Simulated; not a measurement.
The cell comes from COD entry 2209681, which wasn't checked; take it as a given geometry. The listed cell was then made from it by scaling, straining or moving an atom.

TlBiS$_{2}$: DFT, r2SCAN, PAW with the program's default frozen-core files, scalar-relativistic.

The relaxation starts from this cell:

```xyz
4
Lattice="2.0102 1.1606 7.1418 -2.0102 1.1606 7.1418 0.0000 -2.3211 7.1418" Properties=species:S:1:pos:R:3 pbc="T T T"
Tl    0.0000    0.0000   10.7128
Bi    0.0000    0.0000    0.0000
S     0.0000    0.0000    5.6221
S     0.0000    0.0000   15.8035
```

Output:

```
basis.fft_grid_basis auto: the FFT boxes are laid along the combinations [[1, 0, -1], [0, 1, -1], [0, 0, 1]] of the cell's own vectors, 4.020, 4.020 and 7.510 Å long. The dense box has 30×30×60 points. Along the cell's own vectors, as sized, it would have 60×60×60, 4.00 times as many. Of the 12 symmetry operations that the crystal satisfies within crystal.symmetry.tolerance (time reversal apart; of a slab, those that keep its plane) the dense box along the cell's own vectors carries 12, and the one as laid loses 8 of those. basis.fft_grid_basis: typed keeps the cell's own vectors: state it where this run's energies or levels are differenced outside the engine with another run's, or held beside a run that keeps those vectors.
Tl, Bi: output.efg is read without spin–orbit coupling, which moves field gradients at and beside such atoms by some per cent and up to a factor of two; PAW files take it under magnetization.noncollinear and magnetization.spin_orbit
Engine: dft
Pseudopotentials: kind: paw
Pseudopotential: Tl, paw, valence charge 13, recommended cutoff 500 eV (meta_gga)
Pseudopotential: Bi, paw, valence charge 15, recommended cutoff 500 eV (meta_gga)
Pseudopotential: S, paw, valence charge 6, recommended cutoff 500 eV (meta_gga)
Functional definition: r2SCAN
  parameter k0 = 0.174
  parameter k1 = 0.065
  parameter a1 = 4.9479
  exchange = r2scan_x(k0 = k0, k1 = k1, a1 = a1)
  correlation = r2scan_c
Crystal: 4 atoms, lattice volume = 99.968 Å³
Basis set: ecut = 500 eV, 2583 PW (Γ), FFT grids on a1−a3, a2−a3, a3, exchange–correlation on 120×120×240 points (64 copies of the dense FFT grid, shifted against one another)
Bands: 24, of which v1, the nominal top of the filled ones, is band 20 counted from 1 (19 counted from 0)
Symmetry: 12 space group operations
Space group: R-3m (ITA 166), of the structure as read, at distance tolerance 4.6e-5 Å
k-points: 44 of 343
Non-local potential: Tl, projectors of the file, l = 0: 2, l = 1: 2, l = 2: 2, l = 3: 1
Non-local potential: Bi, projectors of the file, l = 0: 2, l = 1: 2, l = 2: 2, l = 3: 2
Non-local potential: S, projectors of the file, l = 0: 2, l = 1: 2, l = 2: 2
PAW form: soft (Blöchl's): semilocal exchange-correlation on the pseudo side does not see the compensation charge
PAW frozen core: Tl, regenerated for the run's functional (the file was generated under x = pbe(κ = 0.804, μ = 0.2195149727645171), c = pbe(β = 0.06672455060314922))
PAW frozen core: Bi, regenerated for the run's functional (the file was generated under x = pbe(κ = 0.804, μ = 0.2195149727645171), c = pbe(β = 0.06672455060314922))
PAW frozen core: S, regenerated for the run's functional (the file was generated under x = pbe(κ = 0.804, μ = 0.2195149727645171), c = pbe(β = 0.06672455060314922))
PAW one-centre angular grid: Tl, 590 points (default); XC on 160 Gauss nodes
PAW one-centre angular grid: Bi, 590 points (default); XC on 160 Gauss nodes
PAW one-centre angular grid: S, 302 points (default); XC on 160 Gauss nodes
Initial density: superposition of atomic densities (neutral atoms: chi_scale 0, normalization atom), corrected by the library's trained network
Initial wavefunctions: pseudopotential atomic-orbital guess
Functional: x = r2scan, c = r2scan; τ floored in thin density (d = 2e-4 eV/Å³)
SCF iter   1: F=—  HF=-25683.078635 eV  |F-HF|=—  |Δ(HF+E_count)|=         —  Δρ=5.98e-3  dr2=3.14e-2  dr2_τ=1.23e-2  ethr=1.77e-3  ⟨swp⟩=7.0  Hψ=5368  notcnv=0
preconditioner: auto → Resta (q_TF=auto, 2.342 Å⁻¹)  ε∞=4.4  [insulator: Δε(μ)=0.408 eV  Ē_g=11.002 eV  σ=0.020 eV  W_gap=1.00  n_scr=28 (ndim 8)  ℏωp=20.3 eV  f_vac=0.003  D(μ)=0.00/eV (n_scr^D=0)  ε∞_Penn≈4.4]
SCF iter   2: F=—  HF=-25683.098569 eV  |F-HF|=—  |Δ(HF+E_count)|=   1.99e-2  Δρ=2.75e-3  dr2=6.26e-3  dr2_τ=5.11e-4  ethr=7.85e-5  ⟨swp⟩=2.2  Hψ=2165  notcnv=0
SCF iter   3: F=—  HF=-25683.098273 eV  |F-HF|=—  |Δ(HF+E_count)|=   2.96e-4  Δρ=7.65e-4  dr2=3.93e-4  dr2_τ=3.15e-5  ethr=1.56e-5  ⟨swp⟩=2.0  Hψ=1805  notcnv=0
SCF iter   4: F=—  HF=-25683.098381 eV  |F-HF|=—  |Δ(HF+E_count)|=   1.08e-4  Δρ=2.01e-4  dr2=4.80e-5  dr2_τ=4.06e-6  ethr=9.82e-7  ⟨swp⟩=2.6  Hψ=1645  notcnv=0
SCF iter   5: F=—  HF=-25683.098384 eV  |F-HF|=—  |Δ(HF+E_count)|=   3.47e-6  Δρ=3.91e-5  dr2=1.64e-6  dr2_τ=4.73e-8  ethr=1.20e-7  ⟨swp⟩=2.0  Hψ=1443  notcnv=0
SCF iter   6: F=-25683.098385 eV  HF=-25683.098385 eV  |F-HF|=1.51e-8  |Δ(HF+E_count)|=   8.92e-7  Δρ=9.68e-6  dr2=9.12e-8  dr2_τ=4.72e-9  ethr=2.50e-10  ⟨swp⟩=4.0  Hψ=5346  notcnv=0
SCF 1 converged in 6 iterations: F = -25683.098385 eV  dr2 = 9.12e-8
  greatest PAW one-centre occupation: 0.989 electrons in one spin orbital (limit 2), on the Bi atom at site 1 (counted from 0), in its partial waves of l = 2
relax step   1: F+E_penalty+E_count = -25683.09838509 eV  Δ(F+E_penalty+E_count) = +0.000e0 eV  max|allowed force component| = 3.670e-1 eV/Å  Δτ_max = 0.0000 Å  P = +5.664 GPa  Ω = 99.968 Å³  (6 SCF iters, dr2 threshold 1.00e-7 eV, accepted)
Crystal: 4 atoms, lattice volume = 114.444 Å³
Basis set: ecut = 500 eV, 2907 PW (Γ), FFT grids on a1−a3, a2−a3, a3, exchange–correlation on 120×120×240 points (64 copies of the dense FFT grid, shifted against one another)
Initial density: handed on by an earlier stage of this run
Initial wavefunctions: those handed on with the density
iter 1 solved again at ethr=1.45e-4 eV; its pass at ethr=3.10e-3 eV (dr2=5.81e-2 eV) is discarded
SCF iter   1: F=—  HF=-25682.333222 eV  |F-HF|=—  |Δ(HF+E_count)|=         —  Δρ=5.16e-3  dr2=5.73e-2  dr2_τ=3.45e-1  ethr=1.45e-4  ⟨swp⟩=1.5  Hψ=7418  notcnv=0
preconditioner: auto → Resta (q_TF=auto, 2.290 Å⁻¹)  ε∞=4.5  [insulator: Δε(μ)=0.579 eV  Ē_g=10.190 eV  σ=0.020 eV  W_gap=1.00  n_scr=28 (ndim 8)  ℏωp=19.0 eV  f_vac=0.020  D(μ)=0.00/eV (n_scr^D=0)  ε∞_Penn≈4.5]
SCF iter   2: F=—  HF=-25683.116519 eV  |F-HF|=—  |Δ(HF+E_count)|=   7.83e-1  Δρ=3.70e-3  dr2=4.92e-2  dr2_τ=1.06e-3  ethr=1.43e-4  ⟨swp⟩=3.5  Hψ=2360  notcnv=0
SCF iter   3: F=—  HF=-25683.107678 eV  |F-HF|=—  |Δ(HF+E_count)|=   8.84e-3  Δρ=1.41e-3  dr2=4.57e-3  dr2_τ=3.65e-4  ethr=1.23e-4  ⟨swp⟩=2.1  Hψ=1724  notcnv=0
SCF iter   4: F=—  HF=-25683.108220 eV  |F-HF|=—  |Δ(HF+E_count)|=   5.42e-4  Δρ=8.11e-4  dr2=1.16e-3  dr2_τ=3.21e-5  ethr=1.14e-5  ⟨swp⟩=3.1  Hψ=2115  notcnv=0
SCF iter   5: F=—  HF=-25683.108243 eV  |F-HF|=—  |Δ(HF+E_count)|=   2.28e-5  Δρ=3.33e-4  dr2=2.71e-4  dr2_τ=5.98e-6  ethr=2.91e-6  ⟨swp⟩=1.0  Hψ=1056  notcnv=0
SCF iter   6: F=—  HF=-25683.108205 eV  |F-HF|=—  |Δ(HF+E_count)|=   3.81e-5  Δρ=1.45e-4  dr2=4.97e-5  dr2_τ=1.15e-6  ethr=6.78e-7  ⟨swp⟩=1.4  Hψ=1085  notcnv=0
SCF iter   7: F=—  HF=-25683.108197 eV  |F-HF|=—  |Δ(HF+E_count)|=   7.51e-6  Δρ=2.45e-5  dr2=1.45e-6  dr2_τ=2.90e-8  ethr=1.24e-7  ⟨swp⟩=2.1  Hψ=1329  notcnv=0
SCF iter   8: F=-25683.108197 eV  HF=-25683.108197 eV  |F-HF|=1.07e-7  |Δ(HF+E_count)|=   1.28e-7  Δρ=8.66e-6  dr2=1.62e-7  dr2_τ=7.39e-9  ethr=1.00e-9  ⟨swp⟩=5.0  Hψ=4279  notcnv=0
SCF 2 converged in 8 iterations: F = -25683.108197 eV  dr2 = 1.62e-7
relax step   2: F+E_penalty+E_count = -25683.10819681 eV  Δ(F+E_penalty+E_count) = -9.812e-3 eV  max|allowed force component| = 7.698e-1 eV/Å  Δτ_max = 0.0764 Å  P = -3.387 GPa  Ω = 114.444 Å³  energy of the carried Pulay correction = -1.624e-3 eV  (8 SCF iters, dr2 threshold 4.00e-7 eV, accepted)
Crystal: 4 atoms, lattice volume = 110.162 Å³
Basis set: ecut = 500 eV, 2799 PW (Γ), FFT grids on a1−a3, a2−a3, a3, exchange–correlation on 120×120×240 points (64 copies of the dense FFT grid, shifted against one another)
iter 1 solved again at ethr=2.06e-5 eV; its pass at ethr=3.10e-3 eV (dr2=8.23e-3 eV) is discarded
SCF iter   1: F=—  HF=-25683.184151 eV  |F-HF|=—  |Δ(HF+E_count)|=         —  Δρ=2.67e-3  dr2=8.04e-3  dr2_τ=7.83e-2  ethr=2.06e-5  ⟨swp⟩=2.6  Hψ=6878  notcnv=0
preconditioner: auto → Resta (q_TF=auto, 2.304 Å⁻¹)  ε∞=4.4  [insulator: Δε(μ)=0.637 eV  Ē_g=10.576 eV  σ=0.020 eV  W_gap=1.00  n_scr=28 (ndim 8)  ℏωp=19.4 eV  f_vac=0.009  D(μ)=0.00/eV (n_scr^D=0)  ε∞_Penn≈4.4]
SCF iter   2: F=—  HF=-25683.238672 eV  |F-HF|=—  |Δ(HF+E_count)|=   5.45e-2  Δρ=1.54e-3  dr2=3.70e-3  dr2_τ=4.65e-5  ethr=2.01e-5  ⟨swp⟩=3.1  Hψ=2285  notcnv=0
SCF iter   3: F=—  HF=-25683.238509 eV  |F-HF|=—  |Δ(HF+E_count)|=   1.63e-4  Δρ=5.73e-4  dr2=5.04e-4  dr2_τ=4.90e-5  ethr=9.26e-6  ⟨swp⟩=2.0  Hψ=1807  notcnv=0
SCF iter   4: F=—  HF=-25683.238563 eV  |F-HF|=—  |Δ(HF+E_count)|=   5.43e-5  Δρ=1.88e-4  dr2=5.13e-5  dr2_τ=1.31e-6  ethr=1.26e-6  ⟨swp⟩=2.3  Hψ=1883  notcnv=0
SCF iter   5: F=—  HF=-25683.238588 eV  |F-HF|=—  |Δ(HF+E_count)|=   2.47e-5  Δρ=6.13e-5  dr2=7.30e-6  dr2_τ=1.37e-7  ethr=1.28e-7  ⟨swp⟩=2.1  Hψ=1441  notcnv=0
SCF iter   6: F=—  HF=-25683.238589 eV  |F-HF|=—  |Δ(HF+E_count)|=   1.20e-6  Δρ=2.22e-5  dr2=8.49e-7  dr2_τ=2.68e-8  ethr=1.83e-8  ⟨swp⟩=2.0  Hψ=1408  notcnv=0
SCF iter   7: F=-25683.238589 eV  HF=-25683.238589 eV  |F-HF|=4.87e-8  |Δ(HF+E_count)|=   1.37e-7  Δρ=7.63e-6  dr2=1.35e-7  dr2_τ=1.85e-9  ethr=1.00e-9  ⟨swp⟩=4.8  Hψ=3756  notcnv=0
SCF 3 converged in 7 iterations: F = -25683.238589 eV  dr2 = 1.35e-7
relax step   3: F+E_penalty+E_count = -25683.23858934 eV  Δ(F+E_penalty+E_count) = -1.304e-1 eV  max|allowed force component| = 3.169e-2 eV/Å  Δτ_max = 0.0887 Å  P = -0.541 GPa  Ω = 110.162 Å³  energy of the carried Pulay correction = -1.167e-3 eV  (7 SCF iters, dr2 threshold 4.00e-7 eV, accepted)
Crystal: 4 atoms, lattice volume = 109.750 Å³
Basis set: ecut = 500 eV, 2775 PW (Γ), FFT grids on a1−a3, a2−a3, a3, exchange–correlation on 120×120×240 points (64 copies of the dense FFT grid, shifted against one another)
iter 1 solved again at ethr=2.20e-7 eV; its pass at ethr=3.10e-3 eV (dr2=8.81e-5 eV) is discarded
SCF iter   1: F=—  HF=-25683.239787 eV  |F-HF|=—  |Δ(HF+E_count)|=         —  Δρ=2.50e-4  dr2=7.37e-5  dr2_τ=9.41e-4  ethr=2.20e-7  ⟨swp⟩=3.0  Hψ=6962  notcnv=0
preconditioner: auto → Resta (q_TF=auto, 2.306 Å⁻¹)  ε∞=4.4  [insulator: Δε(μ)=0.683 eV  Ē_g=10.592 eV  σ=0.020 eV  W_gap=1.00  n_scr=28 (ndim 8)  ℏωp=19.4 eV  f_vac=0.010  D(μ)=0.00/eV (n_scr^D=0)  ε∞_Penn≈4.4]
SCF iter   2: F=—  HF=-25683.241858 eV  |F-HF|=—  |Δ(HF+E_count)|=   2.07e-3  Δρ=1.47e-4  dr2=3.86e-5  dr2_τ=7.49e-7  ethr=1.84e-7  ⟨swp⟩=2.3  Hψ=2134  notcnv=0
SCF iter   3: F=—  HF=-25683.241858 eV  |F-HF|=—  |Δ(HF+E_count)|=   3.13e-7  Δρ=7.05e-5  dr2=8.52e-6  dr2_τ=2.75e-7  ethr=9.65e-8  ⟨swp⟩=2.0  Hψ=1273  notcnv=0
SCF iter   4: F=—  HF=-25683.241860 eV  |F-HF|=—  |Δ(HF+E_count)|=   2.21e-6  Δρ=3.67e-5  dr2=2.34e-6  dr2_τ=6.30e-8  ethr=2.13e-8  ⟨swp⟩=2.4  Hψ=1730  notcnv=0
SCF iter   5: F=-25683.241861 eV  HF=-25683.241861 eV  |F-HF|=5.45e-8  |Δ(HF+E_count)|=   3.53e-7  Δρ=9.29e-6  dr2=1.07e-7  dr2_τ=2.13e-9  ethr=1.00e-9  ⟨swp⟩=3.5  Hψ=4711  notcnv=0
SCF 4 converged in 5 iterations: F = -25683.241861 eV  dr2 = 1.07e-7
relax step   4: F+E_penalty+E_count = -25683.24186056 eV  Δ(F+E_penalty+E_count) = -3.271e-3 eV  max|allowed force component| = 3.028e-3 eV/Å  Δτ_max = 0.0039 Å  P = -0.277 GPa  Ω = 109.750 Å³  energy of the carried Pulay correction = -1.122e-3 eV  (5 SCF iters, dr2 threshold 4.00e-7 eV, accepted)
Crystal: 4 atoms, lattice volume = 109.126 Å³
Basis set: ecut = 500 eV, 2793 PW (Γ), FFT grids on a1−a3, a2−a3, a3, exchange–correlation on 120×120×240 points (64 copies of the dense FFT grid, shifted against one another)
iter 1 solved again at ethr=5.38e-7 eV; its pass at ethr=3.10e-3 eV (dr2=2.15e-4 eV) is discarded
SCF iter   1: F=—  HF=-25683.238914 eV  |F-HF|=—  |Δ(HF+E_count)|=         —  Δρ=3.84e-4  dr2=1.76e-4  dr2_τ=1.98e-3  ethr=5.38e-7  ⟨swp⟩=3.0  Hψ=7017  notcnv=0
preconditioner: auto → Resta (q_TF=auto, 2.308 Å⁻¹)  ε∞=4.4  [insulator: Δε(μ)=0.719 eV  Ē_g=10.616 eV  σ=0.020 eV  W_gap=1.00  n_scr=28 (ndim 8)  ℏωp=19.5 eV  f_vac=0.009  D(μ)=0.00/eV (n_scr^D=0)  ε∞_Penn≈4.4]
SCF iter   2: F=—  HF=-25683.243697 eV  |F-HF|=—  |Δ(HF+E_count)|=   4.78e-3  Δρ=2.37e-4  dr2=1.17e-4  dr2_τ=1.95e-6  ethr=4.41e-7  ⟨swp⟩=2.3  Hψ=2131  notcnv=0
SCF iter   3: F=—  HF=-25683.243694 eV  |F-HF|=—  |Δ(HF+E_count)|=   3.19e-6  Δρ=1.10e-4  dr2=2.39e-5  dr2_τ=5.00e-7  ethr=2.93e-7  ⟨swp⟩=2.4  Hψ=1423  notcnv=0
SCF iter   4: F=—  HF=-25683.243699 eV  |F-HF|=—  |Δ(HF+E_count)|=   4.53e-6  Δρ=2.93e-5  dr2=9.52e-7  dr2_τ=5.61e-8  ethr=5.97e-8  ⟨swp⟩=2.0  Hψ=1703  notcnv=0
SCF iter   5: F=-25683.243700 eV  HF=-25683.243700 eV  |F-HF|=1.12e-8  |Δ(HF+E_count)|=   1.08e-6  Δρ=1.23e-5  dr2=1.92e-7  dr2_τ=5.21e-9  ethr=1.00e-9  ⟨swp⟩=5.0  Hψ=4277  notcnv=0
SCF 5 converged in 5 iterations: F = -25683.243700 eV  dr2 = 1.92e-7
relax step   5: F+E_penalty+E_count = -25683.24369978 eV  Δ(F+E_penalty+E_count) = -1.839e-3 eV  max|allowed force component| = 1.121e-3 eV/Å  Δτ_max = 0.0020 Å  P = +0.014 GPa  Ω = 109.126 Å³  energy of the carried Pulay correction = -1.053e-3 eV  (5 SCF iters, dr2 threshold 4.00e-7 eV, accepted)
Basis set: ecut = 500 eV, 2793 PW (Γ), FFT grids on a1−a3, a2−a3, a3, exchange–correlation on 128×128×240 points (64 copies of the dense FFT grid, shifted against one another)
Initial wavefunctions: pseudopotential atomic-orbital guess (no wavefunctions were taken with the density)
iter 1 solved again at ethr=3.88e-8 eV; its pass at ethr=3.10e-3 eV (dr2=1.55e-5 eV) is discarded
SCF iter   1: F=—  HF=-25683.243145 eV  |F-HF|=—  |Δ(HF+E_count)|=         —  Δρ=4.93e-4  dr2=5.88e-6  dr2_τ=6.80e-6  ethr=3.88e-8  ⟨swp⟩=4.2  Hψ=8827  notcnv=0
preconditioner: auto → Resta (q_TF=auto, 2.308 Å⁻¹)  ε∞=4.4  [insulator: Δε(μ)=0.715 eV  Ē_g=10.615 eV  σ=0.020 eV  W_gap=1.00  n_scr=28 (ndim 8)  ℏωp=19.5 eV  f_vac=0.010  D(μ)=0.00/eV (n_scr^D=0)  ε∞_Penn≈4.4]
SCF iter   2: F=—  HF=-25683.244650 eV  |F-HF|=—  |Δ(HF+E_count)|=   1.50e-3  Δρ=2.49e-4  dr2=1.43e-6  dr2_τ=2.62e-5  ethr=1.47e-8  ⟨swp⟩=2.0  Hψ=1716  notcnv=0
SCF iter   3: F=—  HF=-25683.245005 eV  |F-HF|=—  |Δ(HF+E_count)|=   3.55e-4  Δρ=9.45e-6  dr2=2.90e-8  dr2_τ=3.58e-8  ethr=3.59e-9  ⟨swp⟩=2.0  Hψ=1889  notcnv=0
SCF iter   4: F=—  HF=-25683.245006 eV  |F-HF|=—  |Δ(HF+E_count)|=   4.45e-7  Δρ=1.77e-6  dr2=1.35e-9  dr2_τ=3.63e-10  ethr=7.24e-11  ⟨swp⟩=2.0  Hψ=1721  notcnv=0
SCF iter   5: F=—  HF=-25683.245006 eV  |F-HF|=—  |Δ(HF+E_count)|=   3.43e-9  Δρ=3.56e-7  dr2=1.31e-10  dr2_τ=1.06e-11  ethr=3.39e-12  ⟨swp⟩=2.0  Hψ=1905  notcnv=0
SCF iter   6: F=-25683.245006 eV  HF=-25683.245006 eV  |F-HF|=0.00e0  |Δ(HF+E_count)|=  2.29e-10  Δρ=8.93e-8  dr2=1.13e-11  dr2_τ=7.38e-13  ethr=1.00e-12  ⟨swp⟩=5.0  Hψ=4531  notcnv=0
SCF 6 converged in 6 iterations: F = -25683.245006 eV  dr2 = 1.13e-11
relax step   6: F+E_penalty+E_count = -25683.24500557 eV  Δ(F+E_penalty+E_count) = -1.306e-3 eV  max|allowed force component| = 9.305e-4 eV/Å  Δτ_max = 0.0000 Å  P = +0.023 GPa  Ω = 109.126 Å³  stress off target by 2.51e-2 GPa  SCF on the basis re-selected at this cell (its energy is not comparable with the rows above)  (6 SCF iters)
basis re-selected at this cell: Δ(F+E_penalty+E_count) = -1.306e-3 eV, ΔP = +0.009 GPa vs the last step (what re-selecting the basis moved, of the pressure what is left beyond the Pulay correction that the steps carried, after the strain that the cell walked since its last selection, with what the two solves' SCF thresholds leave and, on support functions, any second-order correction that the steps lacked; it is no measure of the basis error at this ecutwfc). The dense FFT grid was sized anew with the basis: this SCF ran on 32×32×60 points, the steps before it on 30×30×60, so part of this shift can come from that change (see relax.cell in the input reference). This SCF's stress stands 2.51e-2 GPa from its target on what of the cell is left free (relax.cell.stress_tol is 5.00e-2 GPa) and its largest allowed force component is 9.31e-4 eV/Å (relax.f_tol is 5.00e-3 eV/Å): within both
SCF converged after 6 iterations
Free energy (F): -25683.245006 eV
Harris-Foulkes:  -25683.245006 eV  (|F-HF|=0.00e0)
Internal energy: -25683.245006 eV  (E = F + TS)
E sigma→0 (E₀):  -25683.245006 eV
Fermi energy:    7.852801 eV
--- Per-component energies (eV) ---
  E_band       = -164.541336
  E_kinetic    = 844.215370
  E_local      = -2861.203993  (includes V_loc(G=0)·N_el)
  E_nonlocal   = 938.779021
  E_hartree    = 983.221089
  E_xc         = -544.207102
  E_vxc        = -503.249983  (∫ρ·V_xc dr)
  E_paw        = -22096.391924  (= ΣΔE_a)
  E_vpaw       = -581.177772  (= ΣTr[D̂ρ^β])
  E_aug_tail   = -0.000250  (compensation charges beyond the density's cutoff)
  E_vtau       = 31.654063  (kinetic-family band-sum trace: ∫τ·v_τ [+ j·A + Jᵃ·Aᵃ] dr)
  E_ewald      = -2949.352991
  E_core_change = 1.695775  (= ΣΔE_core)
  E_smearing   = -0.000000  (= −TS)
  E_closure    = 0.000000  (closes the sum)
  Σ components = -25683.245006   (vs F -25683.245006, Δ=0.00e0)
--- Forces (eV/Å), atoms counted from 1 ---
  atom   1  Tl    -0.00000000     0.00000000     0.00000000
  atom   2  Bi    -0.00000000    -0.00000000    -0.00000000
  atom   3  S     -0.00000000    -0.00000000     0.00093054
  atom   4  S      0.00000000     0.00000000    -0.00093054
  max |Σ_I F_I| component: 1.08e-19 eV/Å
--- Stress (GPa, compression-positive) ---
        0.025090       0.000000       0.000000
        0.000000       0.025090       0.000000
        0.000000       0.000000       0.017890
  P = ⅓ Tr σ = 0.0227 GPa (0.227 kbar)
--- PAW observables at the nuclei: V_zz in 10²¹ V/m², potentials from the cell's mean, atoms counted from 1 ---
  atom   1  Tl V_zz =    -7.196509   η = 0.0000   by run symmetry: allowed
            electrostatic potential = -17132.237157 V   contact ρ = 15277472.670364 e/Å³
  atom   2  Bi V_zz =    +2.381729   η = 0.0000   by run symmetry: allowed
            electrostatic potential = -17827.589612 V   contact ρ = 17899253.379131 e/Å³
  atom   3  S  V_zz =    -0.574505   η = 0.0000   by run symmetry: allowed
            electrostatic potential = -1635.348938 V   contact ρ = 19740.603848 e/Å³
  atom   4  S  V_zz =    -0.574505   η = 0.0000   by run symmetry: allowed
            electrostatic potential = -1635.348938 V   contact ρ = 19740.603848 e/Å³
--- Relaxed structure (5 steps of the walk, 5 accepted, 1 SCFs on fresh bases) ---
  F+E_penalty+E_count = -25683.24500557 eV   max|allowed force component| = 9.305e-4 eV/Å   (the final SCF, on the basis selected at the relaxed cell)
  cell:  # Å, volume = 109.1258 Å³
    - [2.060194938570772, 1.1894541023496195, 7.421985490724019]
    - [-2.060194938570772, 1.1894541023496195, 7.421985490724019]
    - [-5.235848636789343e-34, -2.3789082047511996, 7.4219854907156915]
  atoms:
    - { symbol: Tl, position: [0.49999999999999994, 0.49999999999999994, 0.5] }
    - { symbol: Bi, position: [3.238613575943472e-19, 3.2386135759434727e-19, 3.238613575819332e-19] }
    - { symbol: S, position: [0.26306064916911803, 0.26306064916911803, 0.26306064916911803] }
    - { symbol: S, position: [0.7369393508308819, 0.7369393508308819, 0.736939350830882] }
```

The run behind this (4 atoms in its input) took 88 s of wall time on one thread (processor not recorded). The command was `dft run input.yaml --threads 1 --pin off --max-ram 3072MiB --backend cpu --events-out ev --progress --plain --runs-dir out`. The program was a development build.
